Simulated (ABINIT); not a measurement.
# SrO (Fm-3m) in ABINIT: a series of runs, part 2 of 2

ABINIT 10.8.3 (patched build). The steps go on from the part before.

**3. Equation of state, HCTH407**

File run.abi:

```
# Datasets: one volume each
ndtset 7
getwfk -1
scalecart1 3*0.9795861087
scalecart2 3*0.9864848297
scalecart3 3*0.9932883884
scalecart4 3*1.0000000000
scalecart5 3*1.0066227096
scalecart6 3*1.0131594038
scalecart7 3*1.0196128224

# Pseudopotentials
pp_dirpath "./"
pseudos "Sr.GGA_PBE-JTH.xml, O.GGA_PBE-JTH.xml"

# Structure
acell 3*1.0
rprim
     0.0000000000     4.8496041536     4.8496041536
     4.8496041536     0.0000000000     4.8496041536
     4.8496041536     4.8496041536     0.0000000000
ntypat 2
znucl 38 8
natom 2
typat 1 2
xred
     0.5000000000     0.5000000000     0.5000000000
     0.0000000000     0.0000000000     0.0000000000

# Plane-wave basis
ecut 23.0
pawecutdg 45.0

# k points
kptopt 1
ngkpt 9 9 9
nshiftk 1
shiftk 0.0 0.0 0.0

# Exchange and correlation
ixc 27

# Bands and occupations
nband 12
occopt 3
tsmear 0.05 eV

# SCF cycle
nstep 100
tolvrs 1.0e-9

# Output
iomode 3
prtwf 1
prtden 0
prteig 0
prtebands 0
enunit 2
```

Potentials or basis: JTH PAW PBE v2.0.

Started as:

```bash
$ abinit run.abi > log 2>&1
```

run.abo:

```text
.Version 10.8.3 of ABINIT
 DATASET    1 : space group Fm -3 m (#225); Bravais cF (face-center cubic)
================================================================================
 Values of the parameters that define the memory need for DATASET  1.
     intxc =       0    ionmov =       0      iscf =       7    lmnmax =      18
     lnmax =       6     mgfft =      30  mpssoang =       3    mqgrid =    3001
     natom =       2  nloc_mem =       2    nspden =       1   nspinor =       1
    nsppol =       1      nsym =      48    n1xccc =       1    ntypat =       2
    occopt =       3   xclevel =       2
       mpw =        1147          nfft =       27000          nkpt =          35
 PAW method is used; the additional fine FFT grid is defined by:
   mgfftf=        45    nfftf =     91125
================================================================================
================================================================================
[... 71 lines left out ...]
 DATASET    7 : space group Fm -3 m (#225); Bravais cF (face-center cubic)
================================================================================
 Values of the parameters that define the memory need for DATASET  7.
     intxc =       0    ionmov =       0      iscf =       7    lmnmax =      18
     lnmax =       6     mgfft =      32  mpssoang =       3    mqgrid =    3001
     natom =       2  nloc_mem =       2    nspden =       1   nspinor =       1
    nsppol =       1      nsym =      48    n1xccc =       1    ntypat =       2
    occopt =       3   xclevel =       2
       mpw =        1299          nfft =       32768          nkpt =          35
 PAW method is used; the additional fine FFT grid is defined by:
   mgfftf=        45    nfftf =     91125
================================================================================
================================================================================

--------------------------------------------------------------------------------
------------- Echo of variables that govern the present computation ------------
--------------------------------------------------------------------------------
 -outvars: echo values of preprocessed input variables --------
            acell      1.0000000000E+00  1.0000000000E+00  1.0000000000E+00 Bohr
              amu      8.76200000E+01  1.59994000E+01
             ecut      2.30000000E+01 Hartree
           enunit           2
           getwfk          -1
             iscf           7
              ixc          27
           jdtset        1    2    3    4    5    6    7
         kptrlatt        9    0    0      0    9    0      0    0    9
          kptrlen1     6.04653284E+01
          kptrlen2     6.08911546E+01
          kptrlen3     6.13111069E+01
          kptrlen4     6.17253837E+01
          kptrlen5     6.21341730E+01
          kptrlen6     6.25376529E+01
          kptrlen7     6.29359927E+01
            natom           2
            nband          12
           ndtset           7
            ngfft1         30      30      30
            ngfft2         30      30      30
            ngfft3         30      30      30
            ngfft4         30      30      30
            ngfft5         30      30      30
            ngfft6         30      30      30
            ngfft7         32      32      32
          ngfftdg          45      45      45
             nkpt          35
            nstep         100
             nsym          48
           ntypat           2
           occopt           3
        pawecutdg      4.50000000E+01 Hartree
         pawxcdev           0
           prtden           0
[... 41 lines left out ...]
                       0.0000000000E+00  0.0000000000E+00  0.0000000000E+00
            xcart1     4.7506048616E+00  4.7506048616E+00  4.7506048616E+00
                       0.0000000000E+00  0.0000000000E+00  0.0000000000E+00
            xcart2     4.7840609276E+00  4.7840609276E+00  4.7840609276E+00
                       0.0000000000E+00  0.0000000000E+00  0.0000000000E+00
            xcart3     4.8170554941E+00  4.8170554941E+00  4.8170554941E+00
                       0.0000000000E+00  0.0000000000E+00  0.0000000000E+00
            xcart4     4.8496041536E+00  4.8496041536E+00  4.8496041536E+00
                       0.0000000000E+00  0.0000000000E+00  0.0000000000E+00
            xcart5     4.8817216736E+00  4.8817216736E+00  4.8817216736E+00
                       0.0000000000E+00  0.0000000000E+00  0.0000000000E+00
            xcart6     4.9134220529E+00  4.9134220529E+00  4.9134220529E+00
                       0.0000000000E+00  0.0000000000E+00  0.0000000000E+00
            xcart7     4.9447185786E+00  4.9447185786E+00  4.9447185786E+00
                       0.0000000000E+00  0.0000000000E+00  0.0000000000E+00
             xred      5.0000000000E-01  5.0000000000E-01  5.0000000000E-01
                       0.0000000000E+00  0.0000000000E+00  0.0000000000E+00
            znucl       38.00000    8.00000

================================================================================

 chkinp: Checking input parameters for consistency, jdtset=   1.

 chkinp: Checking input parameters for consistency, jdtset=   2.
[... 40 lines left out ...]
 getcut: wavevector=  0.0000  0.0000  0.0000  ngfft=  45  45  45
         ecut(hartree)=     45.000   => boxcut(ratio)=   2.16879

--- Pseudopotential description ------------------------------------------------
- pspini: atom type   1  psp file is ./Sr.GGA_PBE-JTH.xml
 Pseudopotential format is: paw10
 basis_size (lnmax)=  6 (lmn_size= 18), orbitals=   0   0   1   1   2   2
 Spheres core radius: rc_sph= 2.20669967
 Shapefunction is SIN type: shapef(r)=[sin(pi*r/rshp)/(pi*r/rshp)]**2
 Radius for shape functions =  1.70850426
 Compensation charge density is not taken into account in XC energy/potential

- pspini: atom type   2  psp file is ./O.GGA_PBE-JTH.xml
 Pseudopotential format is: paw10
 basis_size (lnmax)=  4 (lmn_size=  8), orbitals=   0   0   1   1
 Spheres core radius: rc_sph= 1.41465230
 Shapefunction is SIN type: shapef(r)=[sin(pi*r/rshp)/(pi*r/rshp)]**2
 Radius for shape functions =  1.20231231
 Compensation charge density is not taken into account in XC energy/potential

   4.46581426E+02                                ecore*ucvol(ha*bohr**3)
--------------------------------------------------------------------------------

================================================================================

--- !BeginCycle
iteration_state: {dtset: 1, }
solver: {iscf: 7, nstep: 100, nline: 4, wfoptalg: 10, }
tolerances: {tolvrs: 1.00E-09, }
...
[... 1315 lines left out ...]
-Cartesian components of stress tensor (GPa)         [Pressure=  5.2498E-01 GPa]
- sigma(1 1)= -5.24976984E-01  sigma(3 2)=  0.00000000E+00
- sigma(2 2)= -5.24976984E-01  sigma(3 1)=  0.00000000E+00
- sigma(3 3)= -5.24976984E-01  sigma(2 1)=  0.00000000E+00

== END DATASET(S) ==============================================================
================================================================================

 -outvars: echo values of variables after computation  --------
            acell      1.0000000000E+00  1.0000000000E+00  1.0000000000E+00 Bohr
           etotal1    -4.7453125577E+01
           etotal2    -4.7454858677E+01
           etotal3    -4.7456226828E+01
           etotal4    -4.7457259639E+01
           etotal5    -4.7457991526E+01
           etotal6    -4.7458457759E+01
           etotal7    -4.7458676425E+01
            fcart1    -0.0000000000E+00 -0.0000000000E+00 -0.0000000000E+00
                      -0.0000000000E+00 -0.0000000000E+00 -0.0000000000E+00
            fcart2    -0.0000000000E+00 -0.0000000000E+00 -0.0000000000E+00
                      -0.0000000000E+00 -0.0000000000E+00 -0.0000000000E+00
            fcart3    -0.0000000000E+00 -0.0000000000E+00 -0.0000000000E+00
                      -0.0000000000E+00 -0.0000000000E+00 -0.0000000000E+00
            fcart4    -0.0000000000E+00 -0.0000000000E+00 -0.0000000000E+00
                      -0.0000000000E+00 -0.0000000000E+00 -0.0000000000E+00
            fcart5    -0.0000000000E+00 -0.0000000000E+00 -0.0000000000E+00
                      -0.0000000000E+00 -0.0000000000E+00 -0.0000000000E+00
[... 38 lines left out ...]
                       0.0000000000E+00  0.0000000000E+00  0.0000000000E+00
           xangst1     2.5139118290E+00  2.5139118290E+00  2.5139118290E+00
                       0.0000000000E+00  0.0000000000E+00  0.0000000000E+00
           xangst2     2.5316160167E+00  2.5316160167E+00  2.5316160167E+00
                       0.0000000000E+00  0.0000000000E+00  0.0000000000E+00
           xangst3     2.5490759894E+00  2.5490759894E+00  2.5490759894E+00
                       0.0000000000E+00  0.0000000000E+00  0.0000000000E+00
           xangst4     2.5662999982E+00  2.5662999982E+00  2.5662999982E+00
                       0.0000000000E+00  0.0000000000E+00  0.0000000000E+00
           xangst5     2.5832958579E+00  2.5832958579E+00  2.5832958579E+00
                       0.0000000000E+00  0.0000000000E+00  0.0000000000E+00
           xangst6     2.6000709762E+00  2.6000709762E+00  2.6000709762E+00
                       0.0000000000E+00  0.0000000000E+00  0.0000000000E+00
           xangst7     2.6166323843E+00  2.6166323843E+00  2.6166323843E+00
                       0.0000000000E+00  0.0000000000E+00  0.0000000000E+00
             xred      5.0000000000E-01  5.0000000000E-01  5.0000000000E-01
                       0.0000000000E+00  0.0000000000E+00  0.0000000000E+00
 Calculation completed.
```

What came out:

```yaml
Equilibrium_volume: "18.08 Å³/atom (rough: see the caveat)"
Bulk_modulus: 72 GPa (rough)
```

Energy against volume, from the lowest point:
| volume (Å³/atom) | energy (meV/atom) |
| --- | --- |
| 15.887 | 75.52 |
| 16.225 | 51.94 |
| 16.563 | 33.33 |
| 16.901 | 19.28 |
| 17.239 | 9.32 |
| 17.577 | 2.98 |
| 17.915 | 0.00 |

Caveat: pressures at fixed basis lie under the slope of the energies; the minimum lies near or beyond the end of the volumes run; the PAW data sets were made with another functional, which shifts forces and pressure a little.
